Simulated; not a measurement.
**Strain response of KCdF3**

Method: DFT PBE, scalar-relativistic, plane waves, PAW. Settings: 420 eV cutoff, 6×6×6 k-mesh, Gaussian smearing of 0.02 eV, no spin polarisation.

Starting point, cell and atoms relaxed:

```yaml
crystal:
  lattice:
    - [4.45912, 0.00000, 0.00000]
    - [0.00000, 4.45912, 0.00000]
    - [0.00000, 0.00000, 4.45912]
  atoms:
    - { symbol: K, position: [0.00000, 0.00000, 0.00000] }
    - { symbol: Cd, position: [0.50000, 0.50000, 0.50000] }
    - { symbol: F, position: [0.00000, 0.50000, 0.50000] }
    - { symbol: F, position: [0.50000, 0.00000, 0.50000] }
    - { symbol: F, position: [0.50000, 0.50000, 0.00000] }
```

Deformation: biaxial strain in the a-b plane, with the length and tilt of c and the atoms relaxed, all within the symmetry that the strain leaves. Energies are extrapolated to zero smearing. Gaps are Kohn–Sham gaps over the whole zone.

```csv
strain (%),ΔE (meV/atom),a (Å),b (Å),c (Å),gap (eV)
-6.0,59.0,4.192,4.192,4.657,2.77
-4.0,24.3,4.281,4.281,4.583,2.91
-2.0,5.8,4.370,4.370,4.517,3.02
+0.0,0.0,4.459,4.459,4.459,3.09
+2.0,4.7,4.548,4.548,4.412,3.00
+4.0,17.7,4.637,4.637,4.370,2.92
+6.0,37.4,4.727,4.727,4.332,2.86
```

Question: What stiffness (1/V) d²E/dε² at zero strain does a cubic fit over all points give?

Answer: A cubic fit gives (1/V) d²E/dε² = 242 GPa at zero strain (twice the biaxial modulus).

Question: How does the free axis c answer a small strain?

Answer: Between the innermost points its strain is -0.59 times the applied one.

Question: How fast does the gap move with strain on either side?

Answer: 36 meV per percent on the compressed side and -45 meV per percent on the stretched side; it is indirect at -2.0 %, indirect at zero and indirect at +2.0 %.

Timing: 14 of the runs behind this (inputs of 5 atoms) took 4.7 to 41 s of wall time each (median 16 s), on one thread of Arm Neoverse V2 or Intel Xeon Platinum 8259CL (Skylake/Cascade Lake). For example: PBE single point, 4.7 s; PBE cell relaxation (6 runs), 23 to 41 s each. Launch command: `dft run input.yaml --threads 1 --pin off --max-ram 2560MiB --backend cpu --events-out ev --progress --plain --runs-dir out`. This isn't a like-for-like benchmark. The hosts were shared with other jobs. The program was a development build.
